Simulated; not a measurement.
Runs of the program on V. The typed cell holds 1 atom: a = 2.703 Å, b = 2.670 Å, c = 2.405 Å, α = 113.75°, β = 107.43°, γ = 104.79°.

```csv
task,level,spin,fixed moment (μB),k mesh,cutoff (eV),points for each segment of the path,mesh quality,gap on the mesh (eV),pressure (GPa),moment (μB)
single point,PBE,"collinear, ferromagnetic start",4.0,9 × 10 × 11,420,-,not flagged,-,70.4,4.00
single point,PBE,"collinear, ferromagnetic start",2.0,9 × 10 × 11,420,-,not flagged,-,19.8,2.00
single point,PBE,"collinear, ferromagnetic start",2.5,9 × 10 × 11,420,-,not flagged,-,30.3,2.50
band structure,LDA,"collinear, ferromagnetic start",-,6 × 7 × 8,420,14,coarse,none,-14.1,0.00
band structure,r2SCAN,"collinear, ferromagnetic start",-,6 × 7 × 8,500,14,coarse,none,-4.1,0.00
single point,PBE,"collinear, ferromagnetic start",1.5,9 × 10 × 11,420,-,not flagged,-,10.9,1.50
single point,PBE,"collinear, program default start",0.0,9 × 10 × 11,420,-,not flagged,-,-1.2,0.00
single point,PBE,"collinear, ferromagnetic start",0.5,9 × 10 × 11,420,-,not flagged,-,(a),0.50
band structure,PBEsol,"collinear, ferromagnetic start",-,6 × 7 × 8,420,14,coarse,none,-8.2,0.00
single point,PBE,"collinear, ferromagnetic start",1.0,9 × 10 × 11,420,-,not flagged,-,(b),1.00
single point,PBE,"collinear, ferromagnetic start",3.0,9 × 10 × 11,420,-,not flagged,-,42.5,3.00
```

Alike in all rows: potentials or basis built-in PAW; cell sheared at random, sigma 0.1, atoms nudged by 0.01 Å; smearing fermi-dirac 0.05 eV.

**Question.** Fill in the values left out.

**Answer.** (a) -0.1; (b) 4.1.

Caveats: some runs use coarse meshes; the total moment is fixed, so each spin has its own Fermi level (some runs); the thresholds are loose for stress (some runs); the pressure on the cell as given is tens of GPa (some runs); the PAW data sets come from PBE, with cores solved anew for the run's functional, which leaves a small shift of forces and pressure (some runs); the starting moments weren't kept (some runs); the magnetic or orbital state may not be the lowest (some runs).

A gap of «none» marks a metal or a gap under the smearing width.

Wall time of the runs: LDA band structure, 4.2 s; PBEsol band structure, 4.3 s; PBE single point (8 runs), 5.2 to 9.2 s each; r2SCAN band structure, 13 s. They ran on 2 threads of Arm Neoverse V1. Launch command: `dft run input.yaml --threads 2 --pin off --max-ram 5632MiB --backend cpu --events-out ev --progress --plain --runs-dir out`. Each time covers all that its run computed. The hosts were shared, and the program was a development build.
